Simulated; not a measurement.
B₂O₃ (Cmc2_1) from a database of computed structures was relaxed with 4 functionals, cell and atoms free, the symmetry of the start kept (meshes: PBE 6×6×6, r2SCAN 6×6×6, PBEsol 6×6×6, LDA 6×6×6). (Simulation; spin polarisation is off.)

The PBE result:
```cif
data_structure
_symmetry_space_group_name_H-M 'Cmc2_1'
_symmetry_Int_Tables_number 36
_cell_length_a 7.8703
_cell_length_b 4.6687
_cell_length_c 4.1688
_cell_angle_alpha 90.000
_cell_angle_beta 90.000
_cell_angle_gamma 90.000
_cell_volume 153.18
loop_
_atom_site_label
_atom_site_type_symbol
_atom_site_symmetry_multiplicity
_atom_site_Wyckoff_symbol
_atom_site_fract_x
_atom_site_fract_y
_atom_site_fract_z
_atom_site_occupancy
B1 B 8 b 0.16530 0.15800 0.56764 1
O1 O 4 a 0.50000 0.74163 0.50288 1
O2 O 8 b 0.78929 0.87060 0.41722 1
```

Space group Cmc2_1 (No. 36), orthorhombic; a = 7.870 Å, b = 4.669 Å, c = 4.169 Å in the conventional setting, 7.66 Å³ an atom. B has 4 O at 1.38–1.53 Å; O has 2 B at 1.38 Å; O has 3 B at 1.51–1.53 Å.

(1) How does the cell change with r2SCAN?

(2) What lattice does LDA give?

(3) Held at the r2SCAN cell, what mean stress does LDA find, and does its sign point to its own minimum?

Results:

(1) a = 7.808 Å, b = 4.617 Å, c = 4.132 Å; the volume differs by -2.8 % from PBE's. B has 4 O at 1.38–1.51 Å; O has 2 B at 1.38 Å; O has 3 B at 1.49–1.51 Å.

(2) a = 7.768 Å, b = 4.577 Å, c = 4.097 Å; the volume differs by -4.9 % from PBE's. Around B lie 4 O at 1.37–1.50 Å; around O lie 2 B at 1.37 Å; around O lie 3 B at 1.49–1.50 Å.

(3) Yes. LDA -5.73 GPa, and its relaxed volume is -2.2 % from r2SCAN's. Compression counts positive, so a positive stress asks for a larger cell.

Wall time of the runs with 10 atoms in the input: LDA single point, 4.1 s; PBE band structure, 8.6 s; PBEsol relaxation, 23 s; LDA relaxation, 34 s; PBE relaxation, 36 s; r2SCAN relaxation, 43 s. They ran on 4 threads of Intel Xeon at 2.7 GHz. Launch command: `dft run input.yaml --threads 4 --pin off --max-ram 7372MiB --backend cpu --events-out ev --progress --plain --runs-dir out`. The times give a sense of scale, and aren't a controlled comparison. The hosts were shared, and the program was a development build.
